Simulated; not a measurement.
LuAs:

```
Lu As
1.0
     0.00000    2.83819    2.83819
     2.83819    0.00000    2.83819
     2.83819    2.83819    0.00000
Lu As
1 1
Direct
  0.50000 0.50000 0.50000
  0.00000 0.00000 0.00000
```

The cell is a database's computed one.

Base run:

| Property | Result |
| --- | --- |
| Program | unnamed code |
| Functional | r2SCAN |
| Potentials or basis | all-electron LAPW, scalar-relativistic |
| Cutoff | 244 eV |
| Density cutoff | 977 eV |
| Basis error allowed | 0.001 eV/atom |
| k mesh | 8 × 8 × 8 |
| Occupations | fermi-dirac, width 0.05 eV |
| Spin | no spin polarisation |

Its results: pressure 0.0 GPa.

Task: The run is repeated on the same cell with these changes: functional from r2SCAN to BLYP. What comes out?

Result: Pressure 4.7 GPa.

Not every run made on this cell is shown here.

Time and hardware: of two timed runs behind this (inputs of 2 atoms), the shorter needed 20 s of wall time and the longer 22 s, on one thread of Arm Neoverse V1 or Arm Neoverse V2. The hosts were shared with other jobs. The program was a development build.
